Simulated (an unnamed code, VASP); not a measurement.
## Two plane-wave programs on HgS

Contents of INCAR:

```
SYSTEM = HgS
PREC     = Accurate       ! precision mode
ENCUT    = 600            ! plane-wave cutoff, eV
EDIFF    = 1E-7           ! SCF threshold, eV
ISMEAR   = 0              ! smearing method
SIGMA    = 0.1            ! smearing width, eV
LREAL    = .False.        ! projectors in reciprocal space
LASPH    = .True.         ! aspherical terms in the spheres
NELM     = 100            ! most SCF steps
ALGO     = Normal         ! electronic algorithm
ISIF     = 3              ! what is computed and relaxed
LWAVE    = .False.        ! write WAVECAR
LCHARG   = .False.        ! write CHGCAR
GGA      = PS             ! functional
IBRION   = 2              ! ionic algorithm
NSW      = 100            ! ionic steps
EDIFFG   = -0.005         ! ionic threshold
```

Contents of KPOINTS:

```
Automatic mesh
0
Gamma
  14 14 14
  0 0 0
```

The input POSCAR:

```
HgS
1.0
    0.0000000000      2.7907650000      2.7907650000
    2.7907650000      0.0000000000      2.7907650000
    2.7907650000      2.7907650000      0.0000000000
Hg S
1 1
Direct
    0.0000000000      0.0000000000      0.0000000000
    0.5000000000      0.5000000000      0.5000000000
```

Input for the unnamed code:

```yaml
crystal:
  lattice:
    - [0.0, 2.790765, 2.790765]
    - [2.790765, 0.0, 2.790765]
    - [2.790765, 2.790765, 0.0]
  atoms:
    - { symbol: Hg, position: [0.0, 0.0, 0.0] }
    - { symbol: S, position: [0.5, 0.5, 0.5] }
basis:
  ecutwfc: 420
kpoints:
  mp_grid: { grid: [14, 14, 14] }
hamiltonian:
  xc: pbesol
scf:
  occupations: { method: gaussian, width: 0.1 }
output:
  forces: true
  stress: true
  eigenvalues: true
relax:
  adjacent_minimum: "off"
  f_tol: 0.005
  max_steps: 80
  cell: { stress_tol: 0.05 }
```

Measurements of this composition are mostly on another form, of space group No. 152.

Alike in both runs: task relaxation of cell and atoms; functional PBEsol; k mesh 14 × 14 × 14; occupations gaussian, width 0.1 eV; no spin polarisation.

```csv
,VASP,unnamed code
version,VASP 6.6.1,unnamed code
potentials or method,"VASP PAW PBE potentials, release 64 (Hg, S)","scalar-relativistic, plane waves, PAW"
plane-wave cutoff (eV),600,420
valence electrons in the cell,18,26
```

VASP gave:

| Property | Result |
| --- | --- |
| gap on the k mesh at the Fermi level, each at its own relaxed structure (eV) | none |
| relaxed volume (Å³/atom) | 20.41 |
| relaxed cell length with the largest relative difference (Å) | 3.865 |
| energy change over the relaxation (meV/atom) | -19 |

Task: Which values does the unnamed code return?

Result: gap on the k mesh at the Fermi level, each at its own relaxed structure (eV): none; relaxed volume (Å³/atom): 20.26; relaxed cell length with the largest relative difference (Å): 3.855; energy change over the relaxation (meV/atom): -24.

A gap of «none» marks a metal or a gap that the smearing closes. The two sets of potentials don't hold the same shells in valence.

Caveats: the PAW data sets were made with another functional, which shifts forces and pressure a little (VASP). Spin-orbit coupling is left out, which matters for the levels of Hg.

Cost of the runs:

- unnamed code: 14 s of wall time on 1 thread of an Intel Xeon 6975P-C (Granite Rapids), started by `dft run input.yaml --threads 1 --pin off --max-ram 2560MiB --backend cpu --events-out ev --progress --plain --runs-dir out`.

Each time is that of a single run on a host shared with other jobs, which can slow it. The unnamed code's time covers its whole relaxation, of 6 steps. The unnamed code was a development build. These times show the scale of the cost.
